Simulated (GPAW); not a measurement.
**ZrPbO3: dielectric tensor with PBEsol**

Crystal: ZrPbO3.

```xyz
5
Lattice="4.2089 0.0000 0.0000 0.0000 4.2089 0.0000 0.0000 0.0000 4.2089" Properties=species:S:1:pos:R:3 pbc="T T T"
Pb    2.1045    2.1045    2.1045
Zr    0.0000    0.0000    0.0000
O     0.0000    2.1045    0.0000
O     0.0000    0.0000    2.1045
O     2.1045    0.0000    0.0000
```

The cell is a database's computed one.

```yaml
Program: GPAW 26.7.0
Task: dielectric tensor
Functional: PBEsol
Potentials_or_basis: PAW data sets generated in the run's folder for this functional
Cutoff: 600 eV
Basis: pw
k_mesh: 5 × 5 × 5
Occupations: fermi-dirac, width 0.001 eV
Spin: no spin polarisation
Response_ecut: 80 eV
Maxiter: 150
Response_k_mesh: 16 × 16 × 16
Response_bands: 62
Kernels: "[\"RPA\", \"LR0.1\", \"Bootstrap\"]"
Coarser_k_mesh: 11 × 11 × 11
```

| Quantity | Value |
| --- | --- |
| Band gap on the k mesh | 2.69 eV, indirect (least direct gap 2.95 eV) |
| Electronic dielectric tensor (diagonal) | 6.67 |

Electronic dielectric tensor:
```
6.67 0.00 0.00
0.00 6.67 0.00
0.00 0.00 6.67
```

It took 20 min on 1 thread of Arm Neoverse V1, with other jobs on the host, peak memory 1.2 GiB.

Caveat: the long-wavelength limit can be off by several per cent where d states take part; spin-orbit coupling is left out, which as a rule narrows the gap of such compounds by several tenths of an eV. A k mesh can miss the band edges.
